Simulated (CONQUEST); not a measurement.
**SnSe: equation of state with PBE**

The system is SnSe.

```
Sn Se
1.0
     4.19000    0.00000    0.00000
     0.00000    4.46000    0.00000
     0.00000    0.00000   11.42000
Sn Se
4 4
Direct
  0.75000 0.90900 0.87700
  0.25000 0.40900 0.62300
  0.75000 0.59100 0.37700
  0.25000 0.09100 0.12300
  0.75000 0.98400 0.64300
  0.25000 0.48400 0.85700
  0.75000 0.51600 0.14300
  0.25000 0.01600 0.35700
```

```yaml
Program: CONQUEST 1.3
Task: equation of state
Functional: PBE
Potentials_or_basis: PseudoDojo NC PBE, SZ, grid of 40 × 48 × 108 points
k_mesh: 6 × 6 × 3
Occupations: fermi-dirac, width 0.05 eV
Spin: no spin polarisation
```

- Equilibrium volume: 30.82 Å³/atom (rough: see the caveat)
- Bulk modulus at fixed shape and positions: 49 GPa (rough)

Energy against volume, from the lowest point:
| volume (Å³/atom) | energy (meV/atom) |
| --- | --- |
| 25.076 | 194.76 |
| 25.609 | 147.16 |
| 26.143 | 106.33 |
| 26.676 | 71.68 |
| 27.210 | 42.76 |
| 27.743 | 19.13 |
| 28.277 | 0.00 |

All runs of the series together: 9.5 min on 1 thread of AMD EPYC 7571, on a shared host.

Caveat: the minimum lies near or beyond the end of the volumes run; the atomic basis is small; the cell was scaled at fixed shape and fractional positions, which overstates the stiffness of a crystal with free parameters, most of all of layers and chains; the basis of atomic orbitals isn't converged, which shifts pressures, moduli and gaps.
